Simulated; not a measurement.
# MoC: the cost of one run

Computed with an electronic-structure code (DFT PBE, scalar-relativistic, plane waves, PAW, unless a step's input says otherwise).

## 1. Starting point

It takes space group Fm-3m (No. 225, cubic). Conventional cell: a = 4.383 Å, b = 4.383 Å, c = 4.383 Å, α = 90.00°, β = 90.00°, γ = 90.00°. Mo (site symmetry m-3m) has 6 C at 2.19 Å as nearest neighbours. Around C (site symmetry m-3m) lie 6 Mo at 2.19 Å.

As a file:

```xyz
2
Lattice="0.0000 2.1916 2.1916 2.1916 0.0000 2.1916 2.1916 2.1916 0.0000" Properties=species:S:1:pos:R:3 pbc="T T T"
Mo    2.1916    2.1916    2.1916
C     0.0000    0.0000    0.0000
```

The structure comes from the Materials Project (structure only).

## 2. A distortion that keeps the symmetry

What differs from the listed cell: strain xx, yy, zz, yz, xz, xy = -0.7, -0.7, -0.7, +0.0, +0.0, +0.0 %.

Contents of input.yaml:

```yaml
crystal:
  lattice:
    - [0.0, 2.1772540806, 2.1772540806]
    - [2.1772540806, 0.0, 2.1772540806]
    - [2.1772540806, 2.1772540806, 0.0]
  atoms:
    - { symbol: Mo, position: [0.5, 0.5, 0.5] }
    - { symbol: C, position: [0.0, 0.0, 0.0] }
basis:
  ecutwfc: 420
kpoints:
  mp_grid: { grid: [16, 16, 16] }
hamiltonian:
  xc: pbe
scf:
  occupations: { method: gaussian, width: 0.1 }
output:
  forces: true
  stress: true
  eigenvalues: true
```

The run is started by

```sh
> dft run input.yaml --threads 1 --pin off --max-ram 1331MiB --backend cpu --events-out ev --progress --plain --runs-dir out
```

Q: Estimate wall time and peak memory on 1 thread of an x86-64 CPU, shared host.

About 2.7 s, with a peak of 0.42 GiB.
